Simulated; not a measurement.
# Gradients around a point defect in Li2S with Cl replacing S

Defect: Cl replacing S, cell charge +1, 24 atoms; a supercell of Li2S (antifluorite type, Fm-3m) built from a computed structure from the Materials Project (it need not be an observed phase), with the ions relaxed around the defect (PBE).

Space group Fm-3m (No. 225); a = 11.3407 Å.

```
site  Wyckoff  site symmetry       x       y       z
 Li1      32f            .3m  0.3775  0.3775  0.3775
 Li4      32f            .3m  0.8674  0.6326  0.6326
  Cl       4a           m-3m  0.0000  0.0000  0.0000
 S18      24d           m.mm  0.2500  0.2500  0.0000
 S24       4b           m-3m  0.5000  0.5000  0.5000
```

One atom of each set is listed; the run and its k-mesh use a cell of 24 atoms with edges of 8.02, 8.02, 8.02 Å.

Computed with an electronic-structure code: DFT, PBE, plane waves and PAW, scalar-relativistic, 420 eV cutoff, Γ-centred 3×3×3 k-points, Fermi–Dirac smearing 0.01 eV, cell charge +1.

V_zz is the principal component of the electric field gradient with the largest magnitude, η = (V_xx − V_yy)/V_zz and C_Q = eQV_zz/h.

Moments used: Q(35Cl) = -81.12 mb; Q(7Li) = -40.10 mb; Q(33S) = -69.40 mb.

(1) What gradients do the nuclei at and around the defect feel?

## Answers

(1) The run is not spin-polarised.

| site | atoms alike | distance (Å) | V_zz (10²¹ V/m²) | η | C_Q (MHz) |
| --- | --- | --- | --- | --- | --- |
| Cl | 1 | 0.00 | 0.00 | – | 0 |
| Li4 | 8 | 2.61 | 0.17 | 0.00 | -0.165 |
| S18 | 6 | 4.01 | -0.27 | 0.18 | 0.452 |
| Li1 | 8 | 4.71 | -0.020 | 0.00 | 0.019 |
| S24 | 1 | 5.67 | 0.00 | – | 0 |

In the pure host every site is cubic and has no gradient, so all of these come from the defect and its images; values under about 0.05 can also be noise of the relaxation.

The impurity has 8 Li at 2.61 Å.

The defect repeats with the cell of 24 atoms, so it feels its images. S18, Li1 and S24 lie about as near to a second image as to the first, so V_zz and η there (zeros too) aren't those beside a lone defect. The relaxation keeps the site symmetry m-3m of the start, so the impurity can't leave its site; a start off the site could end lower. A uniform background compensates the cell's charge. With these PAW files V_zz is typically within 2 to 3 % of all-electron values, but misses above 10 % occur on Li.

The relaxation (3 steps) took 25 s of wall time (25 s of CPU time) and 0.6 GiB at its peak, on 1 thread of Arm Neoverse V1 (aarch64; 8 cores open to the job, memory cap 2.5 GiB, no GPU), a shared host with a load of 0.5 a core.
